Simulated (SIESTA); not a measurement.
Crystal: LiBr.

```
Br Li
1.0
     0.00000    2.75065    2.75065
     2.75065    0.00000    2.75065
     2.75065    2.75065    0.00000
Br Li
1 1
Direct
  0.50000 0.50000 0.50000
  0.00000 0.00000 0.00000
```

Base run:

```yaml
Program: SIESTA 5.4.2
Functional: PBEsol
Potentials_or_basis: PseudoDojo 0.4 standard (PBEsol files)
Basis: DZP (energy shift 0.003 Ry; two zetas on semicore shells)
Grid_cutoff: 800 Ry
Energy_shift: 0.003 Ry
k_mesh: 8 × 8 × 8
Occupations: fermi-dirac, width 0.05 eV
Spin: no spin polarisation
```

Its results: band gap on the k mesh 4.99 eV, direct; pressure -1.0 GPa.

Q: After a change of settings the same cell gave: band gap on the k mesh 5.10 eV, direct; pressure -0.1 GPa. Which change was it?
A. functional from PBEsol to LDA; potentials or basis from PseudoDojo 0.4 standard (PBEsol files) to PseudoDojo 0.4 standard (LDA files)
B. functional from PBEsol to AM05
C. functional from PBEsol to BLYP; potentials or basis from PseudoDojo 0.4 standard (PBEsol files) to PseudoDojo 0.4 standard (PBE files)

A: B.

Caveats: the basis of atomic orbitals isn't converged, which shifts pressures, moduli and gaps; the potentials were made for another functional, which shifts forces and pressure (some runs).

Cost: 5 timed runs behind this (inputs of 2 atoms) took 18 s to 2 min of wall time each (median 59 s), on one thread of AMD EPYC 7571 or Intel Xeon 6975P-C (Granite Rapids). Among them: LDA band structure, 18 s; PBEsol band structure, 19 s; AM05 band structure, 59 s; BLYP band structure, 61 s. This isn't a like-for-like benchmark. The hosts were shared, so the times are rough.
